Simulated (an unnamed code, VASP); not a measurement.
# Zn36NO35 (N on an O site in ZnO): VASP beside the unnamed code, part 3 of 3

Aim: how closely do two programs agree when they are given the same cell, functional and k mesh? Of the first pair: The structure shown is the start of the unnamed-code relaxation below; VASP solves that cell, so the two are compared at the walk's first step.

VASP 6.6.1 and the unnamed code.

So far. Step 3 (VASP: single point, PBEsol, start cell, pair 1): The run ends at a pressure of 2.62 GPa, with forces up to 2.0 eV/Å. Step 6 (VASP: single point, PBEsol, relaxed atoms in a fixed …): The run ends at a pressure of 2.49 GPa, with forces up to 0.033 eV/Å.

### 8. VASP: single point, PBEsol, pair 3

Level of this step: PBEsol; plane waves and PAW (Zn, O, N) (VASP).

With cell and atoms fixed, the geometry can't cause a difference; cores, projectors, grids and the points listed under the comparison can.

Input file INCAR:

```
SYSTEM = Zn36NO35
PREC = Accurate
ENCUT = 520
EDIFF = 1E-06
NELM = 120
ISMEAR = -1
SIGMA = 0.01
LREAL = Auto
ALGO = Normal
GGA = PS
NELECT = 648
NBANDS = 376
LORBIT = 11
LWAVE = .FALSE.
LCHARG = .FALSE.
ISIF = 2
ISYM = 0
LASPH = .TRUE.
GGA_COMPAT = .FALSE.
EFERMI = MIDGAP
KPAR = 4
```

Input file POSCAR:

```
Zn36NO35
1.0
    9.6902224458      0.0000000000      0.0000000000
   -4.8451112229      8.3919788064      0.0000000000
    0.0000000000      0.0000000000     10.4281982789
Zn O N
36 35 1
Direct
    0.1123293722      0.2249547744      0.2517818986
    0.2224323348      0.1107278537      0.0016914679
    0.1108754182      0.2219977715      0.7498382209
    0.2232704504      0.1127666013      0.4991188020
    0.1120837061      0.5543255231      0.2517172019
    0.2235056498      0.4445446548      0.9975919911
    0.1108113584      0.5559596594      0.7500097189
    0.2302485146      0.4482108492      0.4984866592
    0.1107469098      0.8889779062      0.2521300291
    0.2223043158      0.7773137845      0.0017856966
    0.1106762090      0.8889429265      0.7502384598
    0.2230367737      0.7764145480      0.4991700525
    0.4454895530      0.2248606986      0.2516931681
    0.5552926691      0.1103570611      0.0016644090
    0.4438628243      0.2219530027      0.7498965266
    0.5562005980      0.1107881589      0.5011319708
    0.4440923356      0.5558644804      0.2568103391
    0.5552022610      0.4444874013      0.9975920939
    0.4441474231      0.5554442122      0.7438289082
    0.5516908721      0.4475865247      0.4979596176
    0.4453991060      0.8875664715      0.2516896158
    0.5551352179      0.7762003734      0.9974774608
    0.4436939329      0.8887798133      0.7499406450
    0.5512002373      0.7692819919      0.4982809580
    0.7776281522      0.2221598609      0.2510452884
    0.8893231721      0.1104223919      0.0015943690
    0.7775003172      0.2221781898      0.7514904528
    0.8888289380      0.1107191366      0.5009859978
    0.7748141381      0.5542444316      0.2517199445
    0.8892057078      0.4444188393      0.0016369344
    0.7776697603      0.5558433553      0.7497843872
    0.8887403425      0.4433981974      0.5011288676
    0.7748879800      0.8875229085      0.2516984887
    0.8888896334      0.7772837531      0.0016402862
    0.7775855708      0.8887769676      0.7497413536
    0.8866597096      0.7762583695      0.4990450814
    0.2220911128      0.1112154259      0.1908764480
    0.1088514970      0.2205359769      0.4405477001
    0.2217133791      0.1105634471      0.6897477575
    0.1108273353      0.2205884021      0.9396934762
    0.2210338343      0.4440629405      0.1852430115
    0.1085836397      0.5543554559      0.4405378837
    0.2187146627      0.4429167427      0.6920801119
    0.1107491225      0.5559904321      0.9398609191
    0.2219642310      0.7777478155      0.1909643096
    0.1109884359      0.8885616418      0.4412148482
    0.2215828108      0.7780521161      0.6897891201
    0.1111642419      0.8885101062      0.9403118968
    0.5550998357      0.1109216407      0.1906138856
    0.4454700838      0.2199306138      0.4405056992
    0.5558294063      0.1112611906      0.6911071425
    0.4437886878      0.2204899198      0.9397669817
    0.5557627779      0.4438720910      0.1852735681
    0.5568195603      0.4427634201      0.6919173274
    0.4445779542      0.5550899416      0.9353920226
    0.5558123415      0.7788094810      0.1851020361
    0.4452084621      0.8910031715      0.4405355406
    0.5566236833      0.7807669160      0.6919306677
    0.4436219171      0.8888808108      0.9397810124
    0.8889081639      0.1109368596      0.1905137607
    0.7778867467      0.2217357708      0.4404108445
    0.8883255725      0.1113068726      0.6910257159
    0.7778964939      0.2218128138      0.9411928956
    0.8887461961      0.4446355874      0.1905946548
    0.7795784798      0.5541297799      0.4405262481
    0.8883130434      0.4438189463      0.6911138951
    0.7791820551      0.5559746414      0.9396733018
    0.8885063566      0.7776304039      0.1908368363
    0.7789828157      0.8907570411      0.4404740533
    0.8890514733      0.7779591786      0.6897053747
    0.7791231608      0.8889582327      0.9396171918
    0.4445270288      0.5548799198      0.4397590567
```

Input file KPOINTS:

```
Points of the shifted mesh
8
Reciprocal
 0.2500000000  0.2500000000  0.2500000000 1
 0.2500000000  0.2500000000  0.7500000000 1
 0.2500000000  0.7500000000  0.2500000000 1
 0.2500000000  0.7500000000  0.7500000000 1
 0.7500000000  0.2500000000  0.2500000000 1
 0.7500000000  0.2500000000  0.7500000000 1
 0.7500000000  0.7500000000  0.2500000000 1
 0.7500000000  0.7500000000  0.7500000000 1
```

The projector-augmented-wave data sets are Zn, O and N (PBE family, release 64).

Launch:

```bash
$ mpirun -np 8 vasp_std
```

Numbers of over 12 decimals in the logs are rounded to 6 here.

Log:

```text
[banner, memory and clock lines left out]
running    8 mpi-ranks, on    1 nodes
[...]
|                                                                             |
|           W    W    AA    RRRRR   N    N  II  N    N   GGGG   !!!           |
|           W    W   A  A   R    R  NN   N  II  NN   N  G    G  !!!           |
|           W    W  A    A  R    R  N N  N  II  N N  N  G       !!!           |
|           W WW W  AAAAAA  RRRRR   N  N N  II  N  N N  G  GGG   !            |
|           WW  WW  A    A  R   R   N   NN  II  N   NN  G    G                |
|           W    W  A    A  R    R  N    N  II  N    N   GGGG   !!!           |
|                                                                             |
|     For optimal performance we recommend to set                             |
|       NCORE = 2 up to number-of-cores-per-socket                            |
|     NCORE specifies how many cores store one orbital (NPAR=cpu/NCORE).      |
|     This setting can greatly improve the performance of VASP for DFT.       |
[...]
DAV:   5    -0.398856323181E+03   -0.12346E+02   -0.12232E+02  6616   0.239E+01BRMIX: very serious problems
 the old and the new charge density differ
 old charge density:   647.00000 new  648.00003
BRMIX: very serious problems
 the old and the new charge density differ
 old charge density:   647.00000 new  648.00003
BRMIX: very serious problems
 the old and the new charge density differ
 old charge density:   647.00000 new  648.00003
BRMIX: very serious problems
 the old and the new charge density differ
 old charge density:   647.00000 new  648.00003
    0.612E+01
DAV:   6    -0.343281344424E+03    0.55575E+02   -0.19215E+02  9512   0.738E+01    0.378E+01
DAV:   7    -0.348073960119E+03   -0.47926E+01   -0.63326E+01  6480   0.198E+01    0.229E+01
DAV:   8    -0.348938640156E+03   -0.86468E+00   -0.25814E+01  8752   0.168E+01    0.985E+00
DAV:   9    -0.346852830910E+03    0.20858E+01   -0.71980E+00  9872   0.133E+01    0.243E+00
[...]
DAV:  17    -0.346955737500E+03   -0.47519E-06   -0.47033E-05  6904   0.307E-02    0.139E-02
DAV:  18    -0.346955737404E+03    0.96363E-07   -0.12511E-05  6368   0.120E-02    0.999E-03
DAV:  19    -0.346955737616E+03   -0.21212E-06   -0.79976E-07  3392   0.845E-03
   1 F= -.34695574E+03 E0= -.34695574E+03  d E =0.000000E+00
```

OUTCAR, selected parts (step 8):

```text
 POSITION                                       TOTAL-FORCE (eV/Angst)
 -----------------------------------------------------------------------------------
     -0.00143      1.88782      2.62563         0.006354     -0.001962     -0.013144
      1.61893      0.92923      0.01764        -0.008053      0.005763      0.000177
     -0.00120      1.86300      7.81946         0.006301     -0.013484      0.023071
      1.61717      0.94633      5.20491         0.001950     -0.001283      0.017448
     -1.59965      4.65189      2.62496         0.007435     -0.002420     -0.007121
      0.01195      3.73061     10.40309        -0.016001      0.002779     -0.008919
     -1.61990      4.66560      7.82125        -0.002169      0.000747      0.022665
      0.05953      3.76138      5.19832        -0.007762     -0.000535      0.010464
     -3.23403      7.46028      2.62926         0.011252     -0.006908     -0.006377
     -1.61199      6.52320      0.01862        -0.008039      0.006017      0.000097
     -3.23455      7.45999      7.82364         0.009055     -0.006227      0.021920
     -1.60054      6.51565      5.20544        -0.005721      0.008388      0.017990
      3.22742      1.88703      2.62471         0.008013     -0.009318     -0.007094
      4.84622      0.92611      0.01736        -0.008002      0.007464     -0.000007
[...]
-----------------------------------------------------------------------------------
    total drift:                               -0.015170      0.024087      0.026722

  FREE ENERGIE OF THE ION-ELECTRON SYSTEM (eV)
  ---------------------------------------------------
  free  energy   TOTEN  =      -346.9557376158 eV

  energy  without entropy=     -346.9557376158  energy(sigma->0) =     -346.95573762

[... 1 further part left out ...]
```

The run ends at a pressure of 2.61 GPa, with forces up to 0.056 eV/Å.

### 9. The unnamed code: single point, PBEsol, pair 3

The same cell, functional, mesh and smearing now go to the unnamed code.

The cell is taken from a series of runs on this material, whose earlier steps may have relaxed, scaled, displaced or heated it; both programs get it as it stands.

Input file input.yaml:

```yaml
crystal:
  lattice:
    - [9.69022245, 0.0, 0.0]
    - [-4.84511122, 8.39197881, 0.0]
    - [0.0, 0.0, 10.42819828]
  atoms:
    - { symbol: Zn, position: [0.112329372, 0.224954774, 0.251781899] }
    - { symbol: Zn, position: [0.222432335, 0.110727854, 0.001691468] }
    - { symbol: O, position: [0.222091113, 0.111215426, 0.190876448] }
    - { symbol: O, position: [0.108851497, 0.220535977, 0.4405477] }
    - { symbol: Zn, position: [0.110875418, 0.221997772, 0.749838221] }
    - { symbol: Zn, position: [0.22327045, 0.112766601, 0.499118802] }
    - { symbol: O, position: [0.221713379, 0.110563447, 0.689747757] }
    - { symbol: O, position: [0.110827335, 0.220588402, 0.939693476] }
    - { symbol: Zn, position: [0.112083706, 0.554325523, 0.251717202] }
    - { symbol: Zn, position: [0.22350565, 0.444544655, -0.002408009] }
    - { symbol: O, position: [0.221033834, 0.44406294, 0.185243012] }
    - { symbol: O, position: [0.10858364, 0.554355456, 0.440537884] }
    - { symbol: Zn, position: [0.110811358, 0.555959659, 0.750009719] }
    - { symbol: Zn, position: [0.230248515, 0.448210849, 0.498486659] }
    - { symbol: O, position: [0.218714663, 0.442916743, 0.692080112] }
    - { symbol: O, position: [0.110749123, 0.555990432, 0.939860919] }
    - { symbol: Zn, position: [0.11074691, 0.888977906, 0.252130029] }
    - { symbol: Zn, position: [0.222304316, 0.777313785, 0.001785697] }
    - { symbol: O, position: [0.221964231, 0.777747815, 0.19096431] }
    - { symbol: O, position: [0.110988436, 0.888561642, 0.441214848] }
    - { symbol: Zn, position: [0.110676209, 0.888942926, 0.75023846] }
    - { symbol: Zn, position: [0.223036774, 0.776414548, 0.499170052] }
    - { symbol: O, position: [0.221582811, 0.778052116, 0.68978912] }
    - { symbol: O, position: [0.111164242, 0.888510106, 0.940311897] }
    - { symbol: Zn, position: [0.445489553, 0.224860699, 0.251693168] }
    - { symbol: Zn, position: [0.555292669, 0.110357061, 0.001664409] }
    - { symbol: O, position: [0.555099836, 0.110921641, 0.190613886] }
    - { symbol: O, position: [0.445470084, 0.219930614, 0.440505699] }
    - { symbol: Zn, position: [0.443862824, 0.221953003, 0.749896527] }
    - { symbol: Zn, position: [0.556200598, 0.110788159, 0.501131971] }
    - { symbol: O, position: [0.555829406, 0.111261191, 0.691107143] }
    - { symbol: O, position: [0.443788688, 0.22048992, 0.939766982] }
    - { symbol: Zn, position: [0.444092336, 0.55586448, 0.256810339] }
    - { symbol: Zn, position: [0.555202261, 0.444487401, -0.002407906] }
    - { symbol: O, position: [0.555762778, 0.443872091, 0.185273568] }
    - { symbol: "N", position: [0.444527029, 0.55487992, 0.439759057] }
    - { symbol: Zn, position: [0.444147423, 0.555444212, 0.743828908] }
    - { symbol: Zn, position: [0.551690872, 0.447586525, 0.497959618] }
    - { symbol: O, position: [0.55681956, 0.44276342, 0.691917327] }
    - { symbol: O, position: [0.444577954, 0.555089942, 0.935392023] }
    - { symbol: Zn, position: [0.445399106, 0.887566471, 0.251689616] }
    - { symbol: Zn, position: [0.555135218, 0.776200373, -0.002522539] }
    - { symbol: O, position: [0.555812341, 0.778809481, 0.185102036] }
    - { symbol: O, position: [0.445208462, 0.891003172, 0.440535541] }
    - { symbol: Zn, position: [0.443693933, 0.888779813, 0.749940645] }
    - { symbol: Zn, position: [0.551200237, 0.769281992, 0.498280958] }
    - { symbol: O, position: [0.556623683, 0.780766916, 0.691930668] }
    - { symbol: O, position: [0.443621917, 0.888880811, 0.939781012] }
    - { symbol: Zn, position: [0.777628152, 0.222159861, 0.251045288] }
    - { symbol: Zn, position: [0.889323172, 0.110422392, 0.001594369] }
    - { symbol: O, position: [0.888908164, 0.11093686, 0.190513761] }
    - { symbol: O, position: [0.777886747, 0.221735771, 0.440410845] }
    - { symbol: Zn, position: [0.777500317, 0.22217819, 0.751490453] }
    - { symbol: Zn, position: [0.888828938, 0.110719137, 0.500985998] }
    - { symbol: O, position: [0.888325573, 0.111306873, 0.691025716] }
    - { symbol: O, position: [0.777896494, 0.221812814, 0.941192896] }
    - { symbol: Zn, position: [0.774814138, 0.554244432, 0.251719944] }
    - { symbol: Zn, position: [0.889205708, 0.444418839, 0.001636934] }
    - { symbol: O, position: [0.888746196, 0.444635587, 0.190594655] }
    - { symbol: O, position: [0.77957848, 0.55412978, 0.440526248] }
    - { symbol: Zn, position: [0.77766976, 0.555843355, 0.749784387] }
    - { symbol: Zn, position: [0.888740343, 0.443398197, 0.501128868] }
    - { symbol: O, position: [0.888313043, 0.443818946, 0.691113895] }
    - { symbol: O, position: [0.779182055, 0.555974641, 0.939673302] }
    - { symbol: Zn, position: [0.77488798, 0.887522908, 0.251698489] }
    - { symbol: Zn, position: [0.888889633, 0.777283753, 0.001640286] }
    - { symbol: O, position: [0.888506357, 0.777630404, 0.190836836] }
    - { symbol: O, position: [0.778982816, 0.890757041, 0.440474053] }
    - { symbol: Zn, position: [0.777585571, 0.888776968, 0.749741354] }
    - { symbol: Zn, position: [0.88665971, 0.776258369, 0.499045081] }
    - { symbol: O, position: [0.889051473, 0.777959179, 0.689705375] }
    - { symbol: O, position: [0.779123161, 0.888958233, 0.939617192] }
  host:
    repeats: [3, 3, 2]
    atoms:
      - { symbol: Zn, position: [0.333333333, 0.666666667, 0.500029882] }
      - { symbol: Zn, position: [0.666666667, 0.333333333, 2.9882e-05] }
      - { symbol: O, position: [0.666666667, 0.333333333, 0.378980118] }
      - { symbol: O, position: [0.333333333, 0.666666667, 0.878980118] }
total_charge: -1
basis:
  ecutwfc: 420
  xc_grid: 2
hamiltonian:
  xc: pbesol
kpoints:
  mp_grid: { grid: [2, 2, 2], shift: [0.5, 0.5, 0.5] }
scf:
  occupations: { method: fermi_dirac, width: 0.01 }
  max_iter: 120
output:
  forces: true
  charged_corrections:
    epsilon: [5.3, 5.3, 5.35]
    static_epsilon: [10.12, 10.12, 10.97]
    defect_position: [0.444444, 0.555556, 0.43949]
  eigenvalues: true
checkpoint:
  read: "../relax1.run"
  write: "../point1.run"
  compress: false
  write_wavefunctions: true
  write_every: 100000
```

Launch:

```bash
$ dft run input.yaml --threads 4 --pin off --max-ram 14131MiB --backend cpu --events-out ev --progress --plain --runs-dir out
```

Log:

```text
[...]
Crystal: 72 atoms, lattice volume = 848.023 Å³
Basis set: ecut = 420 eV, 16571 PW (Γ), exchange–correlation on 144×144×144 points (8 copies of the dense FFT grid, shifted against one another)
Bands: 396, of which v1, the nominal top of the filled ones, is band 324 counted from 1 (323 counted from 0)
Symmetry: 1 space group operations
[...]
k-points: 4 of 8 (time reversal used)
[...]
SCF iter   8: F=-138124.872301 eV  HF=-138124.872301 eV  |F-HF|=1.12e-8  |Δ(HF+E_count)|=   6.03e-8  Δρ=1.54e-6  dr2=2.14e-8  ethr=1.54e-11  ⟨swp⟩=5.2  Hψ=5530  notcnv=0
SCF 1 converged in 8 iterations: F = -138124.872301 eV  dr2 = 2.14e-8
[...]
SCF converged after 8 iterations
Free energy (F): -138124.872301 eV
[...]
Internal energy: -138124.872301 eV  (E = F + TS)
E sigma→0 (E₀):  -138124.872301 eV
Fermi energy:    8.261219 eV
[...]
k-point 2: bands = [... 320 lower, 7.0195, 7.4244, 7.5149, 7.6684, 8.8540, 10.1533, 10.5612, 11.1943, ... 68 higher]
  k-point 3: bands = [... 320 lower, 7.0217, 7.4170, 7.5196, 7.6677, 8.8547, 10.1531, 10.5582, 11.1954, ... 68 higher]
```

The job ended after 93 s (4 threads of Arm Neoverse V2, shared host; peak memory 5.8 GiB).

### 10. Differences

The two programs side by side:

```tsv
quantity	unnamed code	VASP	difference
gap on the k mesh (eV)	1.186	1.173	+0.012
```

The largest component of a force difference here is 20 meV/Å. A gap on the mesh is an upper bound, since the band edges may lie between its points. The cell carries a charge of -1 e against a uniform background, so its pressure also hangs on how the neutralising background is counted, and in a defect's cell a gap may be the spacing between its levels.

### 11. What came out

```
r.m.s. force difference (single point, PBEsol, start cell, pair 1)                            : 2.6 % of the r.m.s. force
difference in gap on the k mesh (single point, PBEsol, relaxed atoms in a fixed cell, pair 2) : 0.012 eV
difference in gap on the k mesh (single point, PBEsol, pair 3)                                : 0.012 eV
```

In words: The r.m.s. force difference is 2.6 % of the r.m.s. force (single point, PBEsol, start cell, pair 1), within the 3 % picked in this series as the mark of a large difference. How closely two codes agree says nothing of how well the functional describes the real material.

[Lines on the potential files, build, host, timing and source positions are cut from VASP's logs without a mark.]

[Logs are printed without paths, hosts, clocks, repeated set-up lines and the standing remarks that a program may print on its own settings, such as how far it seeks lower states.]

[Hosts, paths, dates, database ids (printed as entryN), source tags and the programs' standing remarks are cut or masked in the printed files.]

[VASP runs that did not converge can be left out without a line of their own.]
